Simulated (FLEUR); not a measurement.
MnPd under changes of volume

One of the cells (15.042 Å³/atom); the others are scaled copies at fixed shape and fractional positions:

```
CELL_PARAMETERS angstrom
3.11013 0.00000 0.00000
0.00000 3.11013 0.00000
0.00000 0.00000 3.11013
ATOMIC_POSITIONS crystal
Pd 0.50000 0.50000 0.50000
Mn 0.00000 0.00000 0.00000
```

The cell comes from a database or a generator and needn't be the stable form of this composition.

```yaml
Program: FLEUR MaX-R8.1 (patched build s14)
Functional: PBE
Potentials_or_basis: all-electron
Basis: FLAPW
Kmax: 4.1 1/bohr
k_mesh: 9 × 9 × 9
Occupations: fermi-dirac, width 0.05 eV
Spin: collinear spin, ferromagnetic start
Starting_moments: "[0.0, 4.0] μB"
```

| volume (Å³/atom) | energy over the lowest point (meV/atom) | moment (μB per cell) |
| --- | --- | --- |
| 14.139 | 30.90 | 4.31 |
| 14.440 | 14.39 | 4.31 |
| 14.741 | 3.99 | 4.33 |
| 15.042 | 0.00 | 4.36 |
| 15.343 | 0.86 | 4.40 |
| 15.644 | 6.02 | 4.44 |
| 15.944 | ? | ? |

**Question.** What does the run at 15.944 Å³/atom give?

**Answer.** Energy over the lowest point 14.59 meV/atom; moment 4.47 μB per cell.

Worked out: A Birch-Murnaghan fit of order 3 (a polynomial in V^(-2/3)) to the other rows has its minimum at 15.14 Å³/atom with B0 = V·E''(V) = 130 GPa and B' = 6.0. It gives 15.10 meV/atom at 15.944 Å³/atom, against the run's 14.59. A parabola through the other rows of the moment, of slope 0.206 μB per Å³/atom there, extrapolates to 4.50 μB, against the run's 4.47.

Energies are extrapolated to zero smearing.

Caveats: the plane-wave cutoff is short for the semicore states, which can make moduli rough.

Timing: 7 timed runs behind this (PBE equation of state; inputs of 2 atoms) needed 33 to 38 s of wall time each (median 35 s), on one thread of Intel Xeon 6975P-C (Granite Rapids). Launch command: `inpgen -f crystal.txt -profile fastHighL; fleur`. The hosts were shared, so the times are rough.
